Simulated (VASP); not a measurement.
A calculation with VASP 6.6.1 of ErCuTe2 (native input, structure from a POSCAR):

The input INCAR:

```
ALGO = Normal ; EDIFF = 1E-6
ENCUT = 520 ; GGA = PE
ISIF = 2 ; ISMEAR = 0
ISPIN = 2 ; LASPH = T
LCHARG = F ; LMAXMIX = 6
LORBIT = 11 ; LREAL = F
LWAVE = F ; MAGMOM = 3 0 0 0.6
NBANDS = 34 ; NELM = 150
PREC = Accurate ; SIGMA = 0.05
```

KPOINTS

```
k-points
0
Gamma
  7 7 4
```

The input POSCAR:

```
ErCuTe2
1.0
    4.3545893139      0.0000000000      0.0000000000
   -2.1772946569      3.7711849688      0.0000000000
    0.0000000000      0.0000000000      6.8602530010
Er Te Cu
1 2 1
Cartesian
    0.0000000000      0.0000000000      0.0787488442
   -0.0000000002      2.5141233127      5.0641221410
    2.1772946572      1.2570616561      1.7412008142
    2.1772946572      1.2570616561      4.3804636282
```

Potentials or basis: VASP PAW PBE potentials, release 64 (Er, Te, Cu).

Command:

```console
$ cat potpaw_PBE.64/Er/POTCAR potpaw_PBE.64/Te/POTCAR potpaw_PBE.64/Cu/POTCAR > POTCAR
$ mpirun -np 1 vasp_std > vasp.out
```

The cell comes from a database or a generator and needn't be the stable form of this composition.

Question: Write the same calculation in another form: ASE script, structure from a POSCAR.

Answer: As run:

Contents of run.py:

```python
from ase.calculators.vasp import Vasp
from ase.dft.bandgap import bandgap
from ase.io import read

atoms = read('POSCAR')
atoms.set_initial_magnetic_moments([3.0, 0.0, 0.0, 0.6])
calc = Vasp(
    directory='calc',
    xc='pbe',
    pp='PBE',
    setups={'base': 'minimal'},
    prec='Accurate',
    encut=520,
    ediff=1e-07,
    ismear=0,
    sigma=0.05,
    lreal=False,
    lasph=True,
    nelm=120,
    algo='Normal',
    isif=2,
    lwave=False,
    lcharg=False,
    ispin=2,
    lorbit=11,
    lmaxmix=6,
    kpts=[7, 7, 4],
    gamma=True,
    nbands=34,
)
atoms.calc = calc

print('energy (eV):', atoms.get_potential_energy())
print('free energy (eV):', atoms.get_potential_energy(force_consistent=True))
print('forces (eV/A):')
print(atoms.get_forces())
print('stress (eV/A^3, Voigt):', atoms.get_stress())
print('Fermi level (eV):', calc.get_fermi_level())
print('moment (muB):', atoms.get_magnetic_moment())
print('site moments (muB):', atoms.get_magnetic_moments())
gap, top, bottom = bandgap(calc)
print('band gap (eV):', gap, 'from (spin, k, band)', top, 'to', bottom)
```

POSCAR

```
ErCuTe2
1.0
    4.3545893139      0.0000000000      0.0000000000
   -2.1772946569      3.7711849688      0.0000000000
    0.0000000000      0.0000000000      6.8602530010
Er Te Cu
1 2 1
Direct
    0.0000000000      0.0000000000      0.0114790000
    0.3333333333      0.6666666667      0.7381830000
    0.6666666667      0.3333333333      0.2538100000
    0.6666666667      0.3333333333      0.6385280000
```

Potentials or basis: VASP PAW PBE potentials, release 64 (Er, Te, Cu).

The run is started by

```bash
$ python run.py
```

Both were run:

|  | native input, structure from a POSCAR | ASE script, structure from a POSCAR |
| --- | --- | --- |
| Pressure | 0.8 GPa | 0.9 GPa |
| Largest force | 0.260 eV/Å | 0.260 eV/Å |
| Band gap on the k mesh | none (metal or under the smearing width) | none (metal or under the smearing width) |
| Net moment | 2.71 μB per cell | 2.71 μB per cell |
| Site moments | Er +2.59; Te +0.02, +0.01; Cu +0.02 μB | Er +2.59; Te +0.02, +0.01; Cu +0.02 μB |
| Valence electrons inside the program's atomic spheres | Er 19.55; Te 3.46, 3.47; Cu 9.92 | Er 19.55; Te 3.46, 3.47; Cu 9.92 |

Keys that steer only the numerical path or the files written may differ.

Caveat: the magnetic or orbital state may not be the lowest; spin-orbit coupling is left out, which moves the levels of the heavy elements; a cell with one magnetic atom can't hold antiferromagnetic order, which such compounds often take; without U or exact exchange the f levels are misplaced, which can close gaps and shift moments and volumes.

Of two timed runs behind this (PBE single point; inputs of 4 atoms), the shorter took 27 min of wall time and the longer 30 min, on one MPI rank of AMD EPYC 7R43 (Zen 3). The hosts were shared with other jobs, which can slow a run.
